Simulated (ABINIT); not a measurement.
# TaN (Fm-3m) in ABINIT: notebook

Aim: see how the results for TaN move with the level of theory and the settings. Levels: LDA, PBEsol. Tasks: positron lifetime, optical spectrum.

Program: ABINIT 10.8.3 (patched build). These are calculated values, not measurements. Logs are shortened: lines on timing, memory, paths and dates and some standing lists are left out, and cuts for length are marked. The log counts tension as positive stress, the text compression.

## 1. The structure

Symmetry: Fm-3m, No. 225, cubic system. Conventional cell: a = 4.423 Å, b = 4.423 Å, c = 4.423 Å, α = 90.00°, β = 90.00°, γ = 90.00°. Around Ta (site symmetry m-3m) lie 6 N at 2.21 Å. N (site symmetry m-3m) is surrounded by 6 Ta at 2.21 Å.

The cell comes from a database or a generator and needn't be the stable form of this composition.

## 2. Positron lifetime, LDA

The input, run.abi:

```
# Datasets
ndtset 2

# Pseudopotentials
pp_dirpath "./"
pseudos "Ta.LDA_PW-JTH.xml, N.LDA_PW-JTH.xml"

# Structure
acell 3.1272829774 3.1272829774 3.1272829774 Angstrom
rprim
     0.0000000000     0.7071067812     0.7071067812
     0.7071067812     0.0000000000     0.7071067812
     0.7071067812     0.7071067812     0.0000000000
ntypat 2
znucl 73 7
natom 2
typat 1 2
xred
            1/2            1/2            1/2
            0.0            0.0            0.0

# Plane-wave basis
ecut 598.650497 eV
pawecutdg 44.0

# Exchange and correlation
ixc 7

# SCF cycle
nstep 80

# Output
iomode 3
prteig 0
prtebands 0
prtwf 0

# Dataset 1: electrons
kptopt1 1
ngkpt1 7 7 7
nshiftk1 1
shiftk1 0.0 0.0 0.0
nband1 13
occopt1 3
tsmear1 0.05 eV
tolvrs1 1.0e-10
prtden1 1

# Dataset 2: positron in the electrons' density
positron2 1
ixcpositron2 1
getden2 1
kptopt2 0
nkpt2 1
kpt2 0.0 0.0 0.0
nband2 1
occopt2 2
occ2 1.0
posocc2 1.0
toldfe2 1.0e-7
nline2 10
nnsclo2 2
optforces2 0
optstress2 0
prtden2 0
```

Potentials or basis: JTH PAW LDA v2.0.

Started as:

```bash
abinit run.abi > log 2>&1
```

run.abo:

```text
.Version 10.8.3 of ABINIT
 DATASET    1 : space group Fm -3 m (#225); Bravais cF (face-center cubic)
================================================================================
 Values of the parameters that define the memory need for DATASET  1.
     intxc =       0    ionmov =       0      iscf =      17    lmnmax =      18
     lnmax =       6     mgfft =      27  mpssoang =       3    mqgrid =    3001
     natom =       2  nloc_mem =       2    nspden =       1   nspinor =       1
    nsppol =       1      nsym =      48    n1xccc =       1    ntypat =       2
    occopt =       3   xclevel =       1
       mpw =         726          nfft =       19683          nkpt =          20
 PAW method is used; the additional fine FFT grid is defined by:
   mgfftf=        36    nfftf =     46656
================================================================================
================================================================================

 DATASET    2 : space group Fm -3 m (#225); Bravais cF (face-center cubic)
================================================================================
 Values of the parameters that define the memory need for DATASET  2.
     intxc =       0    ionmov =       0      iscf =      17    lmnmax =      18
     lnmax =       6     mgfft =      27  mpssoang =       3    mqgrid =    3001
     natom =       2  nloc_mem =       2    nspden =       1   nspinor =       1
    nsppol =       1      nsym =      48    n1xccc =       1    ntypat =       2
    occopt =       2   xclevel =       1
       mpw =         363          nfft =       19683          nkpt =           1
 PAW method is used; the additional fine FFT grid is defined by:
   mgfftf=        36    nfftf =     46656
================================================================================
================================================================================

--------------------------------------------------------------------------------
------------- Echo of variables that govern the present computation ------------
--------------------------------------------------------------------------------
 -outvars: echo values of preprocessed input variables --------
            acell      5.9097083455E+00  5.9097083455E+00  5.9097083455E+00 Bohr
              amu      1.80947900E+02  1.40067400E+01
             ecut      2.20000000E+01 Hartree
           getden1          0
           getden2          1
              ixc           7
           jdtset        1    2
           kptopt1          1
           kptopt2          0
         kptrlatt        7    0    0      0    7    0      0    0    7
          kptrlen1     4.13679584E+01
          kptrlen2     3.00000000E+01
            natom           2
            nband1         13
            nband2          1
           ndtset           2
            ngfft          27      27      27
          ngfftdg          36      36      36
             nkpt1         20
             nkpt2          1
            nline1          4
            nline2         10
           nnsclo1          0
           nnsclo2          2
            nstep          80
             nsym          48
           ntypat           2
           occopt1          3
           occopt2          2
        optforces1          2
        optforces2          0
        optstress1          1
        optstress2          0
        pawecutdg      4.40000000E+01 Hartree
         positron1          0
         positron2          1
           prtden1          1
           prtden2          0
        prtebands           0
           prteig           0
            prtwf           0
            rprim      0.0000000000E+00  7.0710678120E-01  7.0710678120E-01
                       7.0710678120E-01  0.0000000000E+00  7.0710678120E-01
                       7.0710678120E-01  7.0710678120E-01  0.0000000000E+00
           shiftk1     0.00000000E+00  0.00000000E+00  0.00000000E+00
           shiftk2     5.00000000E-01  5.00000000E-01  5.00000000E-01
          spgroup         225
           toldfe1     0.00000000E+00 Hartree
           toldfe2     1.00000000E-07 Hartree
           tolvrs1     1.00000000E-10
           tolvrs2     0.00000000E+00
           tsmear1     1.83746611E-03 Hartree
           tsmear2     1.00000000E-02 Hartree
            typat      1  2
           useylm           1
           xangst      2.2113230001E+00  2.2113230001E+00  2.2113230001E+00
                       0.0000000000E+00  0.0000000000E+00  0.0000000000E+00
            xcart      4.1787948460E+00  4.1787948460E+00  4.1787948460E+00
                       0.0000000000E+00  0.0000000000E+00  0.0000000000E+00
             xred      5.0000000000E-01  5.0000000000E-01  5.0000000000E-01
                       0.0000000000E+00  0.0000000000E+00  0.0000000000E+00
            znucl       73.00000    7.00000

================================================================================

[... 317 lines left out ...]
...

 Integrated electronic density in atomic spheres:
 ------------------------------------------------
 Atom  Sphere_radius  Integrated_density
    1        2.41973          0.24929577
    2        1.20497          0.01411353

--------------------------------------------------------------------------------
 Results for electron-positron annihilation:

2 computations of positron lifetime have been performed (with different enhancement factors).

########## Lifetime computation 1

 # Zero-positron density limit of Arponen and Pajanne provided by Boronski & Nieminen
   Ref.: Boronski and R.M. Nieminen, Phys. Rev. B 34, 3820 (1986)
 # Enhancement factor of Boronski & Nieminen
   Ref.: Boronski and R.M. Nieminen, Phys. Rev. B 34, 3820 (1986)

 Positron lifetime                         (ps)   =  1.03069612E+02
 Positron lifetime with IPM for core elec. (ps)   =  1.05153870E+02
 Annihilation rate                         (ns-1) =  9.70218067E+00
 Annihilation rate with IPM for core elec. (ns-1) =  9.50987351E+00

 Annihilation rate core/valence decomposition:
   Core    contribution to ann.rate          (ns-1) =  5.95140500E-01
   Valence contribution to ann.rate          (ns-1) =  9.10704017E+00
   Core    contribution to ann.rate with IPM (ns-1) =  3.37937426E-01
   Valence contribution to ann.rate with IPM (ns-1) =  9.17193609E+00

 Annihilation rate PAW decomposition:
   Plane-wave contribution to ann.rate          (ns-1) =  9.87898088E+00
   Plane-wave valence contribution to ann.rate  (ns-1) =  8.76781455E+00
   On-site core contribution to ann.rate        (ns-1) = -5.16025833E-01
   On-site valence contribution to ann.rate     (ns-1) =  3.39225619E-01
   Plane-wave contribution to ann.rate with IPM (ns-1) =  9.44110450E+00
   Plane-wave core contrb. to ann.rate with IPM (ns-1) =  5.55016859E-01

########## Lifetime computation 2

 # Zero-positron density limit of Arponen and Pajanne provided by Boronski & Nieminen
   Ref.: Boronski and R.M. Nieminen, Phys. Rev. B 34, 3820 (1986)
 # Enhancement factor of Boronski & Nieminen IN THE RPA LIMIT
   Ref.: Boronski and R.M. Nieminen, Phys. Rev. B 34, 3820 (1986)

 Positron lifetime                         (ps)   =  9.69773474E+01
 Positron lifetime with IPM for core elec. (ps)   =  9.88095184E+01
 Annihilation rate                         (ns-1) =  1.03116865E+01
 Annihilation rate with IPM for core elec. (ns-1) =  1.01204825E+01

 Annihilation rate core/valence decomposition:
   Core    contribution to ann.rate          (ns-1) =  6.01534207E-01
   Valence contribution to ann.rate          (ns-1) =  9.71015225E+00
   Core    contribution to ann.rate with IPM (ns-1) =  3.37937426E-01
   Valence contribution to ann.rate with IPM (ns-1) =  9.78254505E+00

 Annihilation rate PAW decomposition:
   Plane-wave contribution to ann.rate          (ns-1) =  1.04922512E+01
   Plane-wave valence contribution to ann.rate  (ns-1) =  9.37237909E+00
   On-site core contribution to ann.rate        (ns-1) = -5.18337924E-01
   On-site valence contribution to ann.rate     (ns-1) =  3.37773165E-01
   Plane-wave contribution to ann.rate with IPM (ns-1) =  1.00558125E+01
   Plane-wave core contrb. to ann.rate with IPM (ns-1) =  5.55016859E-01

      (*) IPM=Independent particle Model

================================================================================

 ----iterations are completed or convergence reached----

 Mean square residual over all n,k,spin=   92.328E-28; max=  92.328E-28
 reduced coordinates (array xred) for    2 atoms
       0.500000000000      0.500000000000      0.500000000000
       0.000000000000      0.000000000000      0.000000000000
 rms dE/dt=  0.0000E+00; max dE/dt=  0.0000E+00; dE/dt below (all hartree)
    1       0.000000000000      0.000000000000      0.000000000000
    2       0.000000000000      0.000000000000      0.000000000000

 cartesian coordinates (angstrom) at end:
    1      2.21132300005087     2.21132300005087     2.21132300005087
    2      0.00000000000000     0.00000000000000     0.00000000000000
 length scales=  5.909708345499  5.909708345499  5.909708345499 bohr
              =  3.127282977400  3.127282977400  3.127282977400 angstroms
 Fermi (or HOMO) energy (hartree) =  -0.21888   Average Vxc (hartree)=  -0.37450
 Eigenvalues (hartree) for nkpt=   1  k points:
 kpt#   1, nband=  1, wtk=  1.00000, kpt=  0.0000  0.0000  0.0000 (reduced coord)
  -0.21888

--- !EnergyTerms
iteration_state     : {dtset: 2, }
comment             : Components of total free energy in Hartree
kinetic             :  1.06814493864096E-01
local_psp           : -3.90108057944099E-01
PAW spherical_terms :  6.25781599964786E-02
positronic          : -2.20715404083519E-01
electronic          : -6.93622786777017E+01
electron_positron_interaction:  1.83955081747731E-03
total_energy        : -6.95811545309678E+01
total_energy_eV     : -1.89339967138345E+03
...

--- !EnergyTermsDC
iteration_state     : {dtset: 2, }
comment             : '"Double-counting" decomposition of free energy'
band_energy         : -2.18883233635942E-01
PAW spherical_terms :  0.00000000000000E+00
electron_positron_dc: -1.83955081745205E-03
positronic          : -2.20722784453399E-01
electronic          : -6.93622786777017E+01
electron_positron_interaction:  1.83955081747731E-03
total_energy_dc     : -6.95811619113376E+01
total_energy_dc_eV  : -1.89339987221355E+03
...

== END DATASET(S) ==============================================================
================================================================================

 -outvars: echo values of variables after computation  --------
            acell      5.9097083455E+00  5.9097083455E+00  5.9097083455E+00 Bohr
           etotal1    -6.9362278678E+01
           etotal2    -6.9581161911E+01
            fcart1    -0.0000000000E+00 -0.0000000000E+00 -0.0000000000E+00
                      -0.0000000000E+00 -0.0000000000E+00 -0.0000000000E+00
            fcart2     9.9999999999E+99  9.9999999999E+99  9.9999999999E+99
                       9.9999999999E+99  9.9999999999E+99  9.9999999999E+99
            rprim      0.0000000000E+00  7.0710678120E-01  7.0710678120E-01
                       7.0710678120E-01  0.0000000000E+00  7.0710678120E-01
                       7.0710678120E-01  7.0710678120E-01  0.0000000000E+00
           strten1     6.8081643598E-04  6.8081643598E-04  6.8081643598E-04
                       0.0000000000E+00  0.0000000000E+00  0.0000000000E+00
           strten2     9.9999999999E+99  9.9999999999E+99  9.9999999999E+99
                       9.9999999999E+99  9.9999999999E+99  9.9999999999E+99
           xangst      2.2113230001E+00  2.2113230001E+00  2.2113230001E+00
                       0.0000000000E+00  0.0000000000E+00  0.0000000000E+00
             xred      5.0000000000E-01  5.0000000000E-01  5.0000000000E-01
                       0.0000000000E+00  0.0000000000E+00  0.0000000000E+00
 Calculation completed.
```

Wall time 10 s (1 thread of Intel Xeon 6975P-C (Granite Rapids), shared host); peak memory 0.08 GiB.

What came out:

```
Free energy                                               : -1887.4438 eV
Band gap on the k mesh                                    : none (metal or under the smearing width)
Positron lifetime, one positron a cell                    : 103 ps
Positron lifetime, core in the independent-particle model : 99 ps
Positron lifetime                                         : 97 ps
```

Caveat: the PAW basis is incomplete for the positron. The run has no spin-orbit coupling, so splittings on Ta are missing.

[end of part 1 of 2]
